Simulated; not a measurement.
GaNi, DFT, PBE, PAW with the program's default frozen-core files, scalar-relativistic, run on 1 thread of Arm Neoverse V1 on a shared host.

The cell is the one relaxed in the Materials Project (mp-1941), not relaxed further here; entries there can be hypothetical. The listed cell was then made from it by scaling, straining or moving an atom.

Command: `dft run input.yaml --threads 1 --pin off --max-ram 2048MiB --backend cpu --events-out ev --progress --plain --runs-dir out`

```yaml
crystal:
  lattice:
    - [2.8582678138, 0.0, 0.0]
    - [0.0, 2.8582678138, 0.0]
    - [0.0, 0.0, 2.8582678138]
  atoms:
    - { symbol: Ga, position: [0.0, 0.0, 0.0] }
    - { symbol: Ni, position: [0.5, 0.5, 0.5] }
kpoints:
  mp_grid: { grid: [14, 14, 14] }
scf:
  occupations: { method: fermi_dirac, width: 0.05 }
hamiltonian:
  xc: pbe
  pseudopotentials: { kind: paw }
output:
  forces: true
  stress: true
  eigenvalues: true
  efg: { contact_densities: true }
```

How large is the problem that the program sets up?

120 irreducible k-points, 461 plane waves at Γ, 20 bands.

About how long does it take?

5 s of wall time for 6 SCF iterations. Times on shared machines scatter by tens of per cent.

And the same cell and mesh by all-electron LAPW, asked for forces, stress, eigenvalues, on the same hardware?

37 s.
